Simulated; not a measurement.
**Charge transition levels of the O on the N site in AlGaN2, term by term**

These are results of an electronic-structure code, DFT PBE, scalar-relativistic, plane waves, PAW, not measurements. Settings: 420 eV cutoff, 2×2×2 k-mesh, shifted by half a step, Gaussian smearing of 0.01 eV, collinear spin in charge 0 alone.

Host crystal, relaxed:

```xyz
4
Lattice="3.1683 0.0000 0.0000 0.0000 3.1683 0.0000 0.0000 0.0000 4.4631" Properties=species:S:1:pos:R:3 pbc="T T T"
Al    1.5841    1.5841    2.2316
Ga    0.0000    0.0000    0.0000
N     1.5841    0.0000    3.2950
N     0.0000    1.5841    1.1681
```

The O on the N site was set at (0.500, 0.000, 0.738) of the host cell, in a supercell of 32 sites (358 Å³), relaxed at fixed cell in each charge q. In charge -1 some atom moved by up to 0.6 Å, so the relaxed defect can differ in kind from the start: near the site, 2 Al at 1.91 Å, 2 Ga at 1.97 Å became 2 Al at 1.74 Å, 2 Ga at 2.35 Å, 4 N at 2.78 Å (charge -1). The host's Kohn–Sham gap is 2.65 eV and its static dielectric constant 9.6 (mean). For each charge: the supercell's free energy over the neutral one with q electrons exchanged at the valence band top, F(q) − F(0) + qE_v; the image-charge term; and the term that aligns the potential far from the defect with the host's.

```tsv
q	F(q) − F(0) + qE_v (eV)	image charge (eV)	alignment (eV)
+1	-3.548	0.304	-0.055
0	0.000	0.000	0.000
-1	2.865	0.304	-0.084
```

Question: Add the terms and find the levels between neighbouring charges, ε(q/q′) = [A(q′) − A(q)]/(q − q′), with and without the two corrections.

Answer: A(q): -3.299 eV for +1, 0.000 eV for 0, 3.085 eV for -1.
| level | corrected (eV over E_v) | uncorrected (eV) |
| --- | --- | --- |
| (+1/0) | 3.30 | 3.55 |
| (0/-1) | 3.08 | 2.87 |

As a check, a point charge in a simple cubic cell of this volume has q²αe²/(2εL) = 0.298 q² eV (e² = 14.40 eV Å, α = 2.837, L = 7.10 Å); the shape of the real cell can change it somewhat. The term grows as q², so it pushes donor levels down and acceptor levels up. The program doubts the alignment for q = +1, -1, so levels beside it are uncertain by about that term.

Question: Which of these charges is lowest with the Fermi level at the valence band top, at mid-gap and at the conduction band bottom?

Answer: The line A(q) + qE_F that lies lowest gives the charge: +1 at E_F = 0.00 eV, +1 at E_F = 1.32 eV, +1 at E_F = 2.65 eV. The level (+1/0) lies above (0/-1), so charge 0 is never the lowest: a negative-U pattern, with a direct (+1/-1) level at 3.19 eV, outside this gap. (+1/0) and (0/-1) fall outside this Kohn–Sham gap, so the change of charge isn't reached within it; the real gap is usually wider and may hold a localised level, while a level that comes from a carrier in the host's bands only marks the band edge and moves with it. In charge 0 the extra carrier may sit in the host's bands, sampled away from their edge; a term of -0.65 eV would put the level beside it at that edge (it also undoes corrections that don't apply to a spread carrier) and isn't included above. Charges beyond those computed could lie lower near the band edges.

Question: The neutral defect forms at -0.53 eV with atoms taken from and returned to the elements. What are the formation energies at those three Fermi levels, and what share of sites would hold the defect at 1200 K with E_F at mid-gap, if the host still stood at that temperature?

Answer: E_f = E_f(0) + A(q) + qE_F = -3.83, -2.51, -1.19 eV. With E_f this low the dilute formula fails: the defect would form in large numbers and pin the Fermi level, or these chemical potentials lie outside the host's range of stability. Both elements stand at their elemental potentials, a limit that the host or competing compounds often put out of reach. The small cell and the narrow Kohn–Sham gap leave errors of tenths of an eV or more.

Timing: 8 of the runs behind this took 1.9 s to 2.5 min of wall time each (median 33 s), on 1 to 4 threads of Arm Neoverse N1 (where recorded). For example: PBE single point, 12 s on 4 threads; PBE relaxation (3 runs), 67 s to 2.5 min each on 4 threads. Launch command of the longest: `dft run input.yaml --threads 4 --pin off --max-ram 6144MiB --backend cpu --events-out ev --progress --plain --runs-dir out`. This isn't a like-for-like benchmark. Some machines were shared, so the times are rough. The program was a development build.
